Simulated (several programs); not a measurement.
# AlGa3N4 (P-43m) from semi-empirical methods to plane-wave DFT

AlGa3N4 (P-43m) from a database structure, relaxed with r2SCAN in the unnamed code, was computed with several methods. It is cubic, P-43m (No. 215); a = 4.465 Å in the conventional setting, 11.13 Å³ an atom. Al has 4 N at 1.89 Å; Ga has 4 N at 1.95 Å; N has 1 Al at 1.89 Å and 3 Ga at 1.95 Å. The values are computed, spin-unpolarised, and not measurements.

```cif
data_structure
_symmetry_space_group_name_H-M 'P-43m'
_symmetry_Int_Tables_number 215
_cell_length_a 4.4655
_cell_length_b 4.4655
_cell_length_c 4.4655
_cell_angle_alpha 90.000
_cell_angle_beta 90.000
_cell_angle_gamma 90.000
_cell_volume 89.04
loop_
_atom_site_label
_atom_site_type_symbol
_atom_site_symmetry_multiplicity
_atom_site_Wyckoff_symbol
_atom_site_fract_x
_atom_site_fract_y
_atom_site_fract_z
_atom_site_occupancy
Al1 Al 1 a 0.00000 0.00000 0.00000 1
Ga1 Ga 3 c 0.50000 0.50000 0.00000 1
N1 N 4 e 0.75534 0.75534 0.24466 1
```

Gaps and times are for a single point on this cell; volume and bulk modulus come from each method's own relaxation or energy curve at fixed shape, which is too stiff where a cell has free coordinates or axes. Times are rough, from shared hosts (Arm Neoverse N1; Arm Neoverse V2), and each method has its own mesh and cell size. A double dagger marks a value from a curve with shape and coordinates held. PM6 (MOPAC), PM7 (MOPAC), GFN1-xTB (tblite), GFN2-xTB (tblite) treat a cluster of cells at its zone centre, which samples few k points: where these miss a band edge, the gap comes out too large for that reason alone. Gaps from k meshes are read at a limited set of points (mesh, symmetry points, PBE's band edges), so each method's own least gap may be somewhat smaller. xTB and the PM methods were fitted mostly to molecules, and can miss a solid's gap by electronvolts. Minimal bases can be far off for gaps. Times of the plane-wave rungs are withheld (a dash), since they come from other jobs, hosts and meshes; the meshes of hybrids and Hartree-Fock don't converge their gaps to the digits shown. GLLB-SC's gap includes the derivative discontinuity. d marks a direct gap, i an indirect one (no mark: not told apart), a dash a value that wasn't computed or didn't pass its checks.

```
                          method              kind  gap (eV)  own volume (Å³/atom)  bulk modulus (GPa)  atoms computed  processor time
light PBE (260 eV, its own mesh)  light plane-wave    1.99 d                     –                   –               8           1.2 s
                     PM7 (MOPAC)    semi-empirical      7.40                     –                   –         cluster               –
                     PM6 (MOPAC)    semi-empirical      5.97                     –                   –         cluster               –
               GFN1-xTB (tblite)     tight binding      1.27                     –                   –         cluster               –
               GFN2-xTB (tblite)     tight binding      2.21                10.68‡                144‡         cluster               –
                             PBE         semilocal    2.36 d                 11.48                177‡               8               –
                  PBE/SZV (CP2K)       small basis    2.50 d                11.99‡                161‡               8               –
                          r2SCAN         semilocal    2.82 d                 11.13                200‡               8               –
                  GLLB-SC (GPAW)   model potential      3.48                     –                   –               8               –
                 PBE/DZVP (CP2K)       small basis    2.38 d                11.58‡                171‡               8               –
                         PBE+SOC         semilocal    2.35 d                     –                   –               8               –
                           HSE06            hybrid    3.63 d                     –                   –               8               –
                            PBE0            hybrid    4.33 d                     –                   –               8               –
```

Against HSE06 (3.63 eV) the nearest gap at the points sampled is that of GLLB-SC (GPAW) (-0.15 eV) and the farthest that of PM7 (MOPAC) (+3.77 eV). HSE06 is only a yardstick of convenience, and nearness to it can be luck.

Volumes against r2SCAN's: PBE +3.1 %.

Only the rows marked +SOC include spin-orbit coupling.
